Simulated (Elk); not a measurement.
# TiPd (P4/mmm) in Elk: settings compared, part 2 of 2

Elk 11.2.3 (patched build).

## Step 3: Band structure, PBEsol

elk.in

```
tasks
  0
  21

xctype
  22

rgkmax
  10.0

gmaxvr
  20.0

lmaxapw
  10

lmaxo
  10

nrmtscf
  1.5

nxlo
  2

lorbcnd
  .true.

nempty
  8

epspot
  1e-06

epsengy
  1e-05

maxscl
  120

stype
  3

swidth
  0.001837466

tforce
  .true.

plot1d
  8 80
  0.0 0.0 0.0
  0.0 0.5 0.0
  0.5 0.5 0.0
  0.0 0.0 0.0
  0.0 0.0 0.5
  0.0 0.5 0.5
  0.5 0.5 0.5
  0.0 0.0 0.5

sppath
  './'

avec
  5.31902920611 0.00000000000 0.00000000000
  0.00000000000 5.31902920611 0.00000000000
  0.00000000000 0.00000000000 7.30523567597

atoms
  2
  'Pd.in'
  1
  0.5000000000 0.5000000000 0.5000000000   0.000 0.000 0.000
  'Ti.in'
  1
  0.0000000000 0.0000000000 0.0000000000   0.000 0.000 0.000

ngridk
  7 7 6
```

Pd.in

```
 'Pd'                                       : spsymb
 'palladium'                                : spname
  -46.0000                                  : spzn
   193991.7927                              : spmass
  0.294884E-06    2.4900    40.2224    500    : rminsp, rmt, rmaxsp, nrmt
  14                                        : nstsp
   1   0   1   2.00000  T                   : nsp, lsp, ksp, occsp, spcore
   2   0   1   2.00000  T
   2   1   1   2.00000  T
   2   1   2   4.00000  T
   3   0   1   2.00000  T
   3   1   1   2.00000  T
   3   1   2   4.00000  T
   3   2   2   4.00000  T
   3   2   3   6.00000  T
   4   0   1   2.00000  F
   4   1   1   2.00000  F
   4   1   2   4.00000  F
   4   2   2   4.00000  F
   4   2   3   6.00000  F
   1                                        : apword
    0.1500   0  F                           : apwe0, apwdm, apwve
   0                                        : nlx
   6                                        : nlorb
   0   2                                    : lorbl, lorbord
    0.1500   0  F                           : lorbe0, lorbdm, lorbve
    0.1500   1  F
   1   2                                    : lorbl, lorbord
    0.1500   0  F                           : lorbe0, lorbdm, lorbve
    0.1500   1  F
   2   2                                    : lorbl, lorbord
    0.1500   0  F                           : lorbe0, lorbdm, lorbve
    0.1500   1  F
   0   2                                    : lorbl, lorbord
    0.1500   0  F                           : lorbe0, lorbdm, lorbve
   -3.1379   0  T
   1   2                                    : lorbl, lorbord
    0.1500   0  F                           : lorbe0, lorbdm, lorbve
   -1.8352   0  T
   2   2                                    : lorbl, lorbord
    0.1500   0  F                           : lorbe0, lorbdm, lorbve
   -0.1522   0  T
```

Ti.in

```
 'Ti'                                       : spsymb
 'titanium'                                 : spname
  -22.0000                                  : spzn
   87256.20317                              : spmass
  0.426401E-06    2.3000    49.1981    500    : rminsp, rmt, rmaxsp, nrmt
   9                                        : nstsp
   1   0   1   2.00000  T                   : nsp, lsp, ksp, occsp, spcore
   2   0   1   2.00000  T
   2   1   1   2.00000  T
   2   1   2   4.00000  T
   3   0   1   2.00000  F
   3   1   1   2.00000  F
   3   1   2   4.00000  F
   3   2   2   2.00000  F
   4   0   1   2.00000  F
   1                                        : apword
    0.1500   0  F                           : apwe0, apwdm, apwve
   0                                        : nlx
   5                                        : nlorb
   0   2                                    : lorbl, lorbord
    0.1500   0  F                           : lorbe0, lorbdm, lorbve
    0.1500   1  F
   1   2                                    : lorbl, lorbord
    0.1500   0  F                           : lorbe0, lorbdm, lorbve
    0.1500   1  F
   2   2                                    : lorbl, lorbord
    0.1500   0  F                           : lorbe0, lorbdm, lorbve
    0.1500   1  F
   0   2                                    : lorbl, lorbord
    0.1500   0  F                           : lorbe0, lorbdm, lorbve
   -2.2872   0  T
   1   2                                    : lorbl, lorbord
    0.1500   0  F                           : lorbe0, lorbdm, lorbve
   -1.4164   0  T
```

Potentials or basis: APW+lo converged.

Started as:

```console
> OMP_NUM_THREADS=2 elk
```

INFO.OUT:

```text
┌─────────────────────────┐
│ Elk code version 11.2.3 │
└─────────────────────────┘

All units are atomic (Hartree, Bohr, etc.)

┌─────────────────────────────────────────────────┐
│ Ground-state run starting from atomic densities │
└─────────────────────────────────────────────────┘

Lattice vectors :
   5.319029206       0.000000000       0.000000000
   0.000000000       5.319029206       0.000000000
   0.000000000       0.000000000       7.305235676

Reciprocal lattice vectors :
   1.181265427       0.000000000       0.000000000
   0.000000000       1.181265427       0.000000000
   0.000000000       0.000000000      0.8600934434

Unit cell volume      :    206.6802515
Brillouin zone volume :    1.200164078

Muffin-tin inner radius fraction :   0.1000000000E-01

Nuclei treated as point charges

Species : 1 (Pd)
 parameters loaded from : Pd.in
 name : palladium
 nuclear charge    :   -46.00000000
 electronic charge :    46.00000000
 atomic mass :    193991.7927
 muffin-tin radius :    2.490000000
 number of radial points in muffin-tin :    749
 inner part over the whole radius :   0.9918545217E-02
 number on inner part of muffin-tin    :    538
 approximate nuclear radius :   0.8586907259E-04
 number of mesh points to nuclear radius :    279
 atomic positions (lattice), magnetic fields (Cartesian) :
  1 :   0.00000000  0.00000000  0.00000000    0.00000000  0.00000000  0.00000000

Species : 2 (Ti)
 parameters loaded from : Ti.in
 name : titanium
 nuclear charge    :   -22.00000000
 electronic charge :    22.00000000
 atomic mass :    87256.20317
 muffin-tin radius :    2.300000000
 number of radial points in muffin-tin :    749
 inner part over the whole radius :   0.9906971669E-02
 number on inner part of muffin-tin    :    532
 approximate nuclear radius :   0.6805665174E-04
 number of mesh points to nuclear radius :    259
 atomic positions (lattice), magnetic fields (Cartesian) :
  1 :   0.50000000  0.50000000  0.50000000    0.00000000  0.00000000  0.00000000

Total number of atoms per unit cell :    2
Total muffin-tin volume :    115.6325966
 ratio of muffin-tin to unit cell volume :   0.5594757882

Spin treatment :
 spin-unpolarised

[... 135 lines left out ...]
 valence                     :    30.00000000
 interstitial                :    3.682328471
 muffin-tins (core leakage)
  species : 1 (Pd)
   atom 1                    :    42.70141870     ( -0.2334368904E-05)
  species : 2 (Ti)
   atom 1                    :    21.61625283     ( -0.7479619679E-06)
 total in muffin-tins        :    64.31767153
 total calculated charge     :    67.99999755
 total charge                :    68.00000000
 error                       :   0.2449413671E-05

RMS change in Kohn-Sham potential (target) :   0.7930609241     (  0.1000000000E-05)
Absolute change in total energy (target)   :   0.5722001154     (  0.1000000000E-04)

[... 16 loops left out; their totals and residuals stand in TOTENERGY.OUT and RMSDVS.OUT ...]

┌──────────────────┐
│ Loop number : 19 │
└──────────────────┘

Energies :
 Fermi                       :     0.37558989280047
 sum of occupied eigenvalues :     -3508.4586413523
 electron kinetic            :      6128.3055405740
 core electron kinetic       :      5886.5896978229
 Coulomb                     :     -11842.890258396
 Coulomb potential           :     -9396.5795454574
 nuclear-nuclear             :     -756.09082425431
 electron-nuclear            :     -12798.016272219
 Madelung                    :     -7144.6004856677
 xc potential                :     -240.18463646888
 exchange                    :     -179.06129351307
 correlation                 :     -3.8836069144131
 electron entropic           :    -0.75091763046607E-03
 total energy                :     -5897.5303691675
[... 9 lines left out ...]
Charges :
 core                        :    38.00000000
 valence                     :    30.00000000
 interstitial                :    2.905921431
 muffin-tins (core leakage)
  species : 1 (Pd)
   atom 1                    :    44.95069172     ( -0.2335374788E-05)
  species : 2 (Ti)
   atom 1                    :    20.14338685     ( -0.7480170545E-06)
 total in muffin-tins        :    65.09407857
 total calculated charge     :    67.99999822
 total charge                :    68.00000000
 error                       :   0.1778536443E-05

RMS change in Kohn-Sham potential (target) :   0.2102386057E-07 (  0.1000000000E-05)
Absolute change in total energy (target)   :   0.4660589184E-05 (  0.1000000000E-04)

Convergence targets achieved

┌──────────────────┐
│ Loop number : 20 │
└──────────────────┘

Energies :
 Fermi                       :     0.37558988120173
 sum of occupied eigenvalues :     -3508.4586417774
 electron kinetic            :      6128.3055400133
 core electron kinetic       :      5886.5896976477
 Coulomb                     :     -11842.890258370
 Coulomb potential           :     -9396.5795454073
 nuclear-nuclear             :     -756.09082425431
 electron-nuclear            :     -12798.016272228
 Madelung                    :     -7144.6004856663
 xc potential                :     -240.18463638336
 exchange                    :     -179.06129351328
 correlation                 :     -3.8836069144487
 electron entropic           :    -0.75091765261301E-03
 total energy                :     -5897.5303697020
[... 9 lines left out ...]
Charges :
 core                        :    38.00000000
 valence                     :    30.00000000
 interstitial                :    2.905921427
 muffin-tins (core leakage)
  species : 1 (Pd)
   atom 1                    :    44.95069171     ( -0.2335373022E-05)
  species : 2 (Ti)
   atom 1                    :    20.14338686     ( -0.7480162978E-06)
 total in muffin-tins        :    65.09407857
 total calculated charge     :    67.99999822
 total charge                :    68.00000000
 error                       :   0.1778539726E-05

┌──────────────────────────────┐
│ Self-consistent loop stopped │
└──────────────────────────────┘

Wrote STATE.OUT

Warning : forces can be off the total's slope at a low rgkmax or by a GGA

Forces :
 species :    1 (Pd)
  atom :    1
   Hellmann-Feynman          :    -0.00000000    0.00000000    0.00000000
   IBS                       :     0.00000000    0.00000000    0.00000000
   total force               :     0.00000000    0.00000000    0.00000000
   total magnitude           :     0.00000000
 species :    2 (Ti)
  atom :    1
   Hellmann-Feynman          :     0.00000000    0.00000000    0.00000000
   IBS                       :     0.00000000    0.00000000    0.00000000
   total force               :     0.00000000    0.00000000    0.00000000
   total magnitude           :     0.00000000
```

stdout:

```text
┌─────────────────────────────────┐
│ Elk code version 11.2.3 started │
└─────────────────────────────────┘

Info(readinput): the functional depends on the density's gradient
 twice the muffin-tin radial points are taken where nrmtscf is not given

┌──────────────────┐
│ Current task : 0 │
└──────────────────┘

Info(findsymcrys): atomic basis shift (lattice) :
  0.5000000000      0.5000000000      0.5000000000
See GEOMETRY.OUT for new atomic positions

┌───────────────────┐
│ Current task : 21 │
└───────────────────┘

Info(bandstr):
 Band structure plot written to BAND_Sss_Aaaaa.OUT
 for all species and atoms

 Columns in the file are :
  distance, eigenvalue, total atomic character, l character (l = 0...3)

 Fermi energy is at zero in plot

 Vertex location lines written to BANDLINES.OUT

┌──────────────────┐
│ Elk code stopped │
└──────────────────┘
```

BANDLINES.OUT:

```text
0.000000000      -5.259747831
   0.000000000       3.278901120

  0.5906327136      -5.259747831
  0.5906327136       3.278901120

   1.181265427      -5.259747831
   1.181265427       3.278901120

   2.016546221      -5.259747831
   2.016546221       3.278901120

   2.446592943      -5.259747831
   2.446592943       3.278901120

   3.037225656      -5.259747831
   3.037225656       3.278901120

   3.627858370      -5.259747831
   3.627858370       3.278901120

   4.463139164      -5.259747831
   4.463139164       3.278901120
```

What came out:

- Free energy: -160479.9768 eV
- Band gap along the path: none (metal or under the smearing width)
- Density of states at the Fermi level: 2.45 states/eV per cell

Levels at the corners of the path, in eV from the Fermi level:
```tsv
point	band 12	band 13	band 14	band 15	band 16	band 17	band 18	band 19
Γ	-2.91	-2.91	-1.84	-0.47	0.62	2.72	2.72	3.01
X	-2.88	-2.72	-2.39	-0.84	-0.51	1.20	1.37	2.16
M	-4.78	-0.88	0.45	2.29	2.29	2.50	2.50	2.57
Γ	-2.91	-2.91	-1.84	-0.47	0.62	2.72	2.72	3.01
Z	-2.64	-2.63	-2.63	-1.78	-1.09	1.03	1.69	1.69
R	-3.17	-2.86	-0.04	0.07	0.22	0.48	2.20	2.71
A	-2.41	-2.21	-1.08	-1.08	-0.87	2.02	3.85	8.46
Z	-2.64	-2.63	-2.63	-1.78	-1.09	1.03	1.69	1.69
```
